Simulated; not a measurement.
Crystal: SbPd.

```xyz
4
Lattice="4.0753 0.0000 0.0000 -2.0377 3.5293 0.0000 0.0000 0.0000 5.5910" Properties=species:S:1:pos:R:3 pbc="T T T"
Sb    2.0377    1.1764    4.1932
Sb    0.0000    2.3529    1.3978
Pd    0.0000    0.0000    2.7955
Pd    0.0000    0.0000    0.0000
```

```yaml
Program: an electronic-structure code
Task: single point
Functional: PBEsol
Potentials_or_basis: built-in PAW
Cutoff: "420 eV (not typed: the program's choice for these potentials)"
k_mesh: 8 × 8 × 5
Occupations: fermi-dirac, width 0.05 eV
Spin: no spin polarisation
```

On this cell: pressure 0.5 GPa; largest force under 0.003 eV/Å; band gap on the k mesh none (metal or under the smearing width).

The same run follows on a disturbed copy (atoms moved at random, drawn with an rms of 0.05 Å):

```xyz
4
Lattice="4.0753 0.0000 0.0000 -2.0377 3.5293 0.0000 0.0000 0.0000 5.5910" Properties=species:S:1:pos:R:3 pbc="T T T"
Sb    2.0275    1.1534    4.2248
Sb   -0.0114    2.3246    1.3705
Pd    0.0123   -0.0304    2.8203
Pd    0.0041    0.0130    0.0321
```

Q: What changes?

A: The energy (extrapolated to zero smearing) moves by +3.7 meV/atom; pressure 0.6 GPa; largest force 0.370 eV/Å; band gap on the k mesh none (metal or under the smearing width).

Forces on the atoms (eV/Å):
```
Sb   0.108  0.081 -0.133
Sb   0.109  0.149  0.320
Pd  -0.110 -0.035 -0.030
Pd  -0.107 -0.194 -0.157
```

Stress tensor (GPa, compression positive):
```
 0.78 -0.01  0.01
-0.01  1.07  0.09
 0.01  0.09 -0.04
```

Caveats: the PAW data sets come from PBE, with cores solved anew for the run's functional, which leaves a small shift of forces and pressure.

Time and hardware: of two timed runs behind this (PBEsol single point; inputs of 4 atoms), the shorter needed 2.2 s of wall time and the longer 16 s, on 2 threads of AMD EPYC 7R13 (Zen 3). Launch command: `dft run input.yaml --threads 2 --pin off --max-ram 5632MiB --backend cpu --events-out ev --progress --plain --runs-dir out`. The hosts were shared, and the program was a development build.
